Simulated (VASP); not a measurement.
# SiC (Moissanite 3C) (F-43m) in VASP: a series of runs, part 2 of 2

VASP 6.6.1. The steps go on from the part before.

### 4 Born charges and dielectric tensor, LDA

File INCAR:

```
SYSTEM = SiC
ALGO = Fast ; EDIFF = 1E-8
ENCUT = 520 ; GGA = CA
IBRION = 8 ; ISIF = 2
ISMEAR = -1 ; LASPH = .True.
LCHARG = .False. ; LEPSILON = .True.
LREAL = .False. ; LWAVE = .False.
NELM = 100 ; PREC = Accurate
SIGMA = 0.05
```

File KPOINTS:

```
k-points
0
Gamma
  10 10 10
  0 0 0
```

File POSCAR:

```
SiC
1.0
    0.0000000000      2.1790000000      2.1790000000
    2.1790000000      0.0000000000      2.1790000000
    2.1790000000      2.1790000000      0.0000000000
Si C
1 1
Direct
    0.0000000000      0.0000000000      0.0000000000
    0.7500000000      0.7500000000      0.7500000000
```

Potentials or basis: VASP PAW LDA potentials, release 64 (Si, C).

On the command line:

```bash
$ cat potpaw_LDA.64/Si/POTCAR potpaw_LDA.64/C/POTCAR > POTCAR
$ mpirun -np 1 vasp_std > vasp.out
```

OUTCAR:

```text
SYSTEM = SiC
   EDIFF = 1E-8
   ENCUT = 520
   GGA = CA
   IBRION = 8
   ISIF = 2
   ISMEAR = -1
   LASPH = .True.
   LEPSILON = .True.
   LREAL = .False.
   NELM = 100
   PREC = Accurate

 ion  position               nearest neighbor table
   1  0.000  0.000  0.000-   2 1.89   2 1.89   2 1.89   2 1.89
[... 597 lines left out ...]
      0.000000  0.000000  0.000000    -0.000000    0.547351    0.000000
      3.268500  3.268500  3.268500     0.000000   -0.836903    0.000000
[... 21 lines left out ...]
   6 f/i=    0.000944 THz     0.005931 2PiTHz    0.031485 cm-1     0.003904 meV
             X         Y         Z           dx          dy          dz
      0.000000  0.000000  0.000000     0.001078    0.281999    0.787961
      3.268500  3.268500  3.268500     0.000705    0.184433    0.515342

--------------------------------------------------------------------------------------------------------

 MACROSCOPIC STATIC DIELECTRIC TENSOR IONIC CONTRIBUTION
 ------------------------------------------------------
           3.392330    -0.000000     0.000000
          -0.000000     3.392330    -0.000000
           0.000000    -0.000000     3.392330
 ------------------------------------------------------

 ELASTIC MODULI CONTR FROM IONIC RELAXATION (kBar)
 Direction    XX          YY          ZZ          XY          YZ          ZX
 --------------------------------------------------------------------------------
 XX          -0.0000      0.0000      0.0000     -0.0000      0.0000      0.0000
 YY           0.0000     -0.0000      0.0000     -0.0000     -0.0000     -0.0000
 ZZ           0.0000      0.0000     -0.0000      0.0000     -0.0000      0.0000
 XY          -0.0000     -0.0000      0.0000   -216.5839      0.0000      0.0000
 YZ           0.0000     -0.0000     -0.0000      0.0000   -216.5839      0.0000
 ZX           0.0000     -0.0000      0.0000      0.0000      0.0000   -216.5839
 --------------------------------------------------------------------------------

 PIEZOELECTRIC TENSOR IONIC CONTR  for field in x, y, z        (C/m^2)
          XX          YY          ZZ          XY          YZ          ZX
  --------------------------------------------------------------------------------
  x     0.00000    -0.00000    -0.00000     0.00000    -0.80656     0.00000
  y     0.00000    -0.00000     0.00000     0.00000     0.00000    -0.80656
  z    -0.00000    -0.00000     0.00000    -0.80656    -0.00000     0.00000
```

stdout:

```text
POSCAR found type information on POSCAR SiC
 POSCAR found :  2 types and       2 ions
 scaLAPACK will be used
 LDA part: xc-table for (Slater(with rela. corr.)+CA(PZ))
 , standard interpolation
 POSCAR, INCAR and KPOINTS ok, starting setup
 FFT: planning ... GRIDC
 FFT: planning ... GRID_SOFT
 FFT: planning ... GRID
[... 24 lines left out ...]
 Linear response to external field, progress :
  Direction:   3
 dielectric tensor                  component  3 :     1.087     1.532     7.022
 Linear response DOF=           2
 Linear response progress:
 first order change of Fermi-energy   0.32803E-03
 force on displaced ion       1 direction 1 : -18.820  -0.000  -0.000
 Born effective charge ion    1 direction 1 :   2.697   0.000   0.000
 Linear response progress:
 first order change of Fermi-energy   0.72272E-02
 force on displaced ion       2 direction 1 : -18.817   0.000   0.000
 Born effective charge ion    2 direction 1 :  -2.705   0.000   0.000
 Born effective charges drift removed
 Linear response finished
```

What came out:

| Property | Result |
| --- | --- |
| Band gap on the k mesh | 1.30 eV, indirect (least direct gap 4.50 eV) |
| Electronic dielectric tensor (diagonal) | 7.02 |
| Born charges (mean of the diagonal) | Si +2.70; C -2.70 e |
| Highest phonon frequency at Γ, LO-TO splitting left out | 780 cm⁻¹ |

Levels at points of the mesh, in eV from the valence-band top:
```tsv
k point	band 1	band 2	band 3	band 4	band 5	band 6	band 7	band 8
(0.00, 0.00, 0.00)	-15.32	0.00	0.00	0.00	6.29	7.19	7.19	7.19
(0.50, 0.00, 0.00)	-11.70	-8.56	-1.05	-1.05	5.39	7.13	7.13	9.92
(0.50, 0.50, 0.00)	-10.21	-7.81	-3.19	-3.19	1.30	4.19	13.83	13.83
```

Phonon frequencies in cm⁻¹ (negative: imaginary):
| q point | frequencies |
| --- | --- |
| (0.000, 0.000, 0.000) | 0 0 0 780 780 780 |

Electronic dielectric tensor:
```
7.02 0.00 0.00
0.00 7.02 0.00
0.00 0.00 7.02
```

Born effective charge tensors (e):
atom 1, Si
```
2.70 0.00 0.00
0.00 2.70 0.00
0.00 0.00 2.70
```
atom 2, C
```
-2.70  0.00  0.00
 0.00 -2.70  0.00
 0.00  0.00 -2.70
```

### 5 Phonons, PBE

POSCAR is that of step 4.

File INCAR.step1:

```
SYSTEM = SiC
PREC = Accurate
ENCUT = 600
EDIFF = 1E-8
ISMEAR = -1
SIGMA = 0.05
LREAL = .FALSE.
LASPH = .TRUE.
NELM = 100
ALGO = Normal
ISIF = 3
LWAVE = .FALSE.
LCHARG = .FALSE.
GGA = PE
IBRION = 2
NSW = 40
EDIFFG = -0.002
```

File INCAR.step2:

```
SYSTEM = SiC
PREC = Accurate
ENCUT = 600
EDIFF = 1E-8
ISMEAR = -1
SIGMA = 0.05
LREAL = .FALSE.
LASPH = .TRUE.
NELM = 100
ALGO = Normal
ISIF = 2
LWAVE = .FALSE.
LCHARG = .FALSE.
GGA = PE
IBRION = 6
NFREE = 2
POTIM = 0.015
NSW = 1
```

File KPOINTS:

```
Automatic mesh
0
G
  7 7 7
  0 0 0
```

Potentials or basis: VASP PAW PBE potentials, release 64 (Si, C).

On the command line:

```bash
$ cat potpaw_PBE.64/Si/POTCAR potpaw_PBE.64/C/POTCAR > POTCAR
$ cp INCAR.step1 INCAR
$ mpirun -np 1 vasp_std > vasp.out
$ cp CONTCAR POSCAR
$ cp INCAR.step2 INCAR
$ mpirun -np 1 vasp_std > vasp.out
```

OUTCAR:

```text
SYSTEM = SiC
   PREC = Accurate
   ENCUT = 600
   EDIFF = 1E-8
   ISMEAR = -1
   LREAL = .FALSE.
   LASPH = .TRUE.
   NELM = 100
   ISIF = 2
   GGA = PE
   IBRION = 6
   NFREE = 2
   POTIM = 0.015
   NSW = 1

 ion  position               nearest neighbor table
   1  0.000  0.000  0.000-   2 1.90   2 1.90   2 1.90   2 1.90
   2  0.750  0.750  0.750-   1 1.90   1 1.90   1 1.90   1 1.90

  LATTYP: Found a face centered cubic cell.
 ALAT       =     4.3786045366

  Lattice vectors:

 A1 = (   0.0000000000,   2.1893022683,   2.1893022683)
 A2 = (   2.1893022683,   0.0000000000,   2.1893022683)
 A3 = (   2.1893022683,   2.1893022683,   0.0000000000)

Analysis of symmetry for initial positions (statically):
=====================================================================
 Subroutine PRICEL returns:
 Original cell was already a primitive cell.

 Routine SETGRP: Setting up the symmetry group for a
 face centered cubic supercell.

 Subroutine GETGRP returns: Found 24 space group operations
 (whereof 24 operations were pure point group operations)
 out of a pool of 48 trial point group operations.

The static configuration has the point symmetry T_d .

Analysis of symmetry for dynamics (positions and initial velocities):
=====================================================================
 Subroutine PRICEL returns:
 Original cell was already a primitive cell.
[... 304 lines left out ...]
  free energy    TOTEN  =       -15.05676655 eV

  energy without entropy =      -15.05676654  energy(sigma->0) =      -15.05676655

 E-fermi :   8.7507     XC(G=0): -11.2936

 val. band max:        8.0215313512   @ k =   0.0000   0.0000   0.0000
 cond. band min:       9.5547285103   @ k =   0.4286   0.4286   0.0000
 fundamental gap:      1.5331971591
 Fermi energy:         8.7507421769

 k-point     1 :       0.0000    0.0000    0.0000
  band No.  band energies     occupation
      1      -7.3429      2.00000
      2       7.8790      2.00000
      3       7.9514      2.00000
      4       8.0215      2.00000
      5      14.0174      0.00000
      6      15.1289      0.00000
      7      15.1588      0.00000
      8      15.1907      0.00000
[... 243 lines left out ...]
 k-point    24 :       0.0000    0.1429    0.1429
  band No.  band energies     occupation
      1      -6.8189      2.00000
      2       6.5489      2.00000
      3       7.0311      2.00000
      4       7.1457      2.00000
      5      13.7927      0.00000
      6      15.1282      0.00000
      7      16.4661      0.00000
      8      16.4992      0.00000

 [... further k-points ...]

------------------------ aborting loop because EDIFF is reached ----------------------------------------

  FORCE on cell =-STRESS in cart. coord.  units (eV):
  Direction    XX          YY          ZZ          XY          YZ          ZX
  --------------------------------------------------------------------------------------
  -------------------------------------------------------------------------------------
  Total       -0.0010315      0.0039889      0.0039889      0.0000000     -0.1133389      0.0000000
  in kB       -0.0787495      0.3045167      0.3045167      0.0000000     -8.6525145      0.0000000
  external PRESSURE =       0.1767613 kB  Pullay stress =       0.0000000 kB
[... 17 lines left out ...]
  FREE ENERGIE OF THE ION-ELECTRON SYSTEM (eV)
  ---------------------------------------------------
  free  energy   TOTEN  =       -15.0567665495 eV

  energy  without entropy=      -15.0567665434  energy(sigma->0) =      -15.05676655

 INTERNAL STRAIN TENSORS FROM DISPLACED ATOMS
 ============================================

 INTERNAL STRAIN TENSOR FOR ION    1 for displacements in x,y,z  (eV/Angst):
          X           Y           Z          XY          YZ          ZX
  --------------------------------------------------------------------------------
  x    -0.00000    -0.00000    -0.00000     0.00000    -7.55806     0.00000
  y    -0.00000     0.00000    -0.00000     0.00000     0.00000    -7.55806
  z    -0.00000    -0.00000    -0.00000    -7.55806     0.00000     0.00000

 INTERNAL STRAIN TENSOR FOR ION    2 for displacements in x,y,z  (eV/Angst):
          X           Y           Z          XY          YZ          ZX
  --------------------------------------------------------------------------------
  x    -0.00000     0.00000     0.00000     0.00000     7.55341     0.00000
  y     0.00000     0.00000     0.00000     0.00000     0.00000     7.55341
  z     0.00000     0.00000    -0.00000     7.55341     0.00000     0.00000

 Eigenvectors and eigenvalues of the dynamical matrix
 ----------------------------------------------------

   1 f  =   23.245495 THz   146.055751 2PiTHz  775.386240 cm-1    96.135598 meV
             X         Y         Z           dx          dy          dz
      0.000000  0.000000  0.000000     0.000000   -0.547326    0.000000
      3.283953  3.283953  3.283953    -0.000000    0.836919    0.000000
[... 21 lines left out ...]
   6 f/i=    0.000255 THz     0.001600 2PiTHz    0.008495 cm-1     0.001053 meV
             X         Y         Z           dx          dy          dz
      0.000000  0.000000  0.000000     0.002919   -0.240131    0.801725
      3.283953  3.283953  3.283953     0.001909   -0.157040    0.524310

 ELASTIC MODULI CONTR FROM IONIC RELAXATION (kBar)
 Direction    XX          YY          ZZ          XY          YZ          ZX
 --------------------------------------------------------------------------------
 XX          -0.0000     -0.0000      0.0000     -0.0000      0.0000     -0.0000
 YY          -0.0000     -0.0000     -0.0000     -0.0000     -0.0000     -0.0000
 ZZ           0.0000     -0.0000     -0.0000      0.0000     -0.0000     -0.0000
 XY          -0.0000     -0.0000      0.0000   -234.3062      0.0000      0.0000
 YZ           0.0000     -0.0000     -0.0000      0.0000   -234.3062     -0.0000
 ZX          -0.0000     -0.0000     -0.0000      0.0000     -0.0000   -234.3062
 --------------------------------------------------------------------------------
```

OSZICAR.step1:

```text
N       E                     dE             d eps       ncg     rms          rms(c)
DAV:   1     0.832896481350E+01    0.83290E+01   -0.44250E+03   336   0.946E+02
DAV:   2    -0.164436844026E+02   -0.24773E+02   -0.23480E+02   496   0.115E+02
DAV:   3    -0.169112474543E+02   -0.46756E+00   -0.46756E+00   360   0.191E+01
[... 28 lines left out ...]
DAV:   5    -0.150585451901E+02   -0.24220E-06   -0.15056E-06   456   0.997E-03    0.894E-03
DAV:   6    -0.150585456760E+02   -0.48593E-06   -0.13642E-07   368   0.313E-03    0.140E-03
DAV:   7    -0.150585455389E+02    0.13707E-06   -0.21357E-08   280   0.955E-04    0.276E-04
DAV:   8    -0.150585454896E+02    0.49368E-07   -0.14863E-09   168   0.346E-04    0.857E-05
DAV:   9    -0.150585454941E+02   -0.45685E-08   -0.64746E-11   184   0.812E-05
   3 F= -.15058545E+02 E0= -.15058545E+02  d E =-.279897E-02
```

Results:

| Item | Value |
| --- | --- |
| Relaxed volume | 10.49 Å³/atom |
| Relaxed cell | a = 3.096 Å, b = 3.096 Å, c = 3.096 Å, α = 60.00°, β = 60.00°, γ = 60.00° |
| Space group after relaxing (to 0.05 Å) | F-43m (No. 216) |
| Highest phonon frequency at Γ, LO-TO splitting left out | 775 cm⁻¹ |

The path:
| step | energy change (eV) | largest force (eV/Å) | pressure (GPa) | volume (Å³) |
| --- | --- | --- | --- | --- |
| 1 | 0.0000 | 0.0000 | 3.09 | 20.69 |
| 2 | 0.0001 | 0.0000 | -3.00 | 21.29 |
| 3 | -0.0028 | 0.0000 | 0.00 | 20.99 |

Final structure:
```cif
data_structure
_symmetry_space_group_name_H-M 'P 1'
_symmetry_Int_Tables_number 1
_cell_length_a 3.0961
_cell_length_b 3.0961
_cell_length_c 3.0961
_cell_angle_alpha 60.000
_cell_angle_beta 60.000
_cell_angle_gamma 60.000
_cell_volume 20.99
loop_
_atom_site_label
_atom_site_type_symbol
_atom_site_fract_x
_atom_site_fract_y
_atom_site_fract_z
_atom_site_occupancy
Si1 Si 0.00000 0.00000 0.00000 1
C1 C 0.75000 0.75000 0.75000 1
```

Phonon frequencies in cm⁻¹ (negative: imaginary):
```
              q point        frequencies
(0.000, 0.000, 0.000)  0 0 0 775 775 775
```

### 6 How close it comes

Step 4. Against the measured gap of SiC, 2.4 eV (indirect; quoted in “Insight into the structural, elastic and electronic properties of a new orthorhombic 6O-SiC polytype”, 2020, pmc:7200658), the calculated 1.30 eV is off by -1.10 eV. The value is that of LDA on a finite k mesh, which can miss the band edges, without temperature or zero-point motion. Semilocal functionals fall short of measured gaps as a rule. A measured high-frequency dielectric constant of SiC is 6.49 (quoted in “Infrared properties of SiC particles”, 1999, arxiv:astro-ph/9903031); the calculated 7.02 misses it by +8.2 %.
